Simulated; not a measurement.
## NaYbSe2: single point with PBE

The system is NaYbSe2.

```
Yb Se Na
1.0
     2.02840    1.17110    6.92400
    -2.02840    1.17110    6.92400
     0.00000   -2.34219    6.92400
Yb Se Na
1 2 1
Direct
  0.50000 0.50000 0.50000
  0.75762 0.75762 0.75762
  0.24238 0.24238 0.24238
  0.00000 0.00000 0.00000
```

| Quantity | Value |
| --- | --- |
| Program | unnamed code |
| Task | single point |
| Functional | PBE |
| Potentials or basis | built-in PAW |
| Cutoff | 420 eV (not typed: the program's choice for these potentials) |
| k mesh | 8 × 8 × 8 |
| Occupations | gaussian, width 0.016 eV |
| Spin | collinear spin, ferromagnetic start |
| Starting moments | [1.0, 0.0, 0.0, 0.0] μB |

```
Pressure               : 2.1 GPa
Largest force          : 0.242 eV/Å
Band gap on the k mesh : none (metal or under the smearing width)
Net moment             : 0.64 μB per cell
Absolute moment        : 0.65 μB per cell
Site moments           : Yb +0.44; Se +0.07; Na +0.00 μB
```

Forces in eV/Å, atoms in the order of the input:
```
Yb   0.000  0.000  0.000
Se   0.000  0.000 -0.242
Se   0.000  0.000  0.242
Na   0.000  0.000  0.000
```

Stress tensor (GPa, compression positive):
```
2.28 0.00 0.00
0.00 2.28 0.00
0.00 0.00 1.87
```

Levels at points of the mesh, in eV from the Fermi level:
Spin up:
| k point | band 29 | band 30 | band 31 | band 32 | band 33 | band 34 | band 35 | band 36 | band 37 | band 38 |
| --- | --- | --- | --- | --- | --- | --- | --- | --- | --- | --- |
| (0.00, 0.00, 0.00) | -0.57 | -0.55 | 0.18 | 0.40 | 0.40 | 3.33 | 4.19 | 4.19 | 4.28 | 5.07 |
| (0.00, 0.00, -0.50) | -0.67 | -0.59 | -0.52 | -0.46 | -0.24 | 3.06 | 5.70 | 5.79 | 6.24 | 6.41 |
| (0.00, -0.50, -0.50) | -0.67 | -0.59 | -0.52 | -0.36 | -0.30 | 2.57 | 4.56 | 4.78 | 6.29 | 6.31 |
| (-0.50, -0.50, -0.50) | -0.57 | -0.57 | -0.54 | 0.30 | 0.30 | 3.79 | 4.24 | 4.24 | 5.24 | 6.11 |
Spin down:
| k point | band 28 | band 29 | band 30 | band 31 | band 32 | band 33 | band 34 | band 35 | band 36 | band 37 |
| --- | --- | --- | --- | --- | --- | --- | --- | --- | --- | --- |
| (0.00, 0.00, 0.00) | -0.32 | -0.31 | -0.23 | 0.46 | 0.58 | 0.58 | 3.36 | 4.21 | 4.21 | 4.32 |
| (0.00, 0.00, -0.50) | -0.33 | -0.29 | -0.27 | -0.20 | -0.15 | 0.00 | 3.09 | 5.73 | 5.83 | 6.27 |
| (0.00, -0.50, -0.50) | -0.33 | -0.29 | -0.28 | -0.20 | -0.06 | -0.04 | 2.60 | 4.59 | 4.82 | 6.32 |
| (-0.50, -0.50, -0.50) | -0.32 | -0.31 | -0.24 | -0.05 | 0.50 | 0.50 | 3.82 | 4.27 | 4.27 | 5.28 |

Wall time 13 s on 2 threads of AMD EPYC 9R45 96-Core Processor (Zen 5) (shared host), peak memory 0.75 GiB.

Caveat: spin-orbit coupling is left out, which moves the levels of the heavy elements; without U or exact exchange the f levels are misplaced, which can close gaps and shift moments and volumes. The state reached can hang on the start; a lower one may exist.
